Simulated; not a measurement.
**SnPd3: a fit and a missing row**

SnPd3, Pm-3m, a = 4.039 Å. The structure is a COD entry; whether it is the stable form wasn't checked. The program: PBE, PAW, 420 eV, Γ-centred 10×10×10 mesh on 4 atoms, Gaussian smearing 0.10 eV; no spin polarisation. Symmetry fixes shape and atoms, so the cell is only scaled; pressure is positive in compression.

```
V (Å³/atom) P (GPa)
     14.500    27.00
     14.994    18.20
     15.488    10.93
     15.983     4.93
     16.477     0.00
     16.971        ?
     17.466    -7.42
     18.125   -10.96
```

Problem. Take V0 = 16.477 Å³/atom, fit the third-order Birch–Murnaghan form to the other rows, and predict the missing pressure.

Solution. With the Eulerian strain f = ½[(V0/V)^(2/3) − 1] and y = P/[3f(1 + 2f)^(5/2)], the form is the line y = B0 + 1.5 B0 (B0′ − 4) f. Rows (f, y): 0.04447, 163.6; 0.03245, 159.8; 0.02106, 156.0; 0.01025, 152.4; -0.01906, 143.0; -0.03079, 139.1. Means f = 0.009730, y = 152.32; Σ(Δf)² = 0.004322, ΣΔfΔy = 1.408; the slope is their ratio. y = 149.1 + 325.6 f GPa, so B0 = 149.1 GPa and B0′ = 4 + 2 × (325.6)/(3 × 149.1) = 5.46. At V = 16.971, f = -0.00975, y = 145.93 and P = -4.06 GPa. The run gave -4.07 GPa, so the fit is 0.01 GPa too high, within twice the rms miss on the fitted rows (0.006 GPa).

Wall times with 4 atoms in the input, where recorded: PBE single point (7 runs), 5 to 7.8 s each; PBE cell relaxation, 28 s. They ran on one thread of Arm Neoverse V2. The times give a sense of scale, and aren't a controlled comparison. The hosts were shared, so the times are rough. The program was a development build.
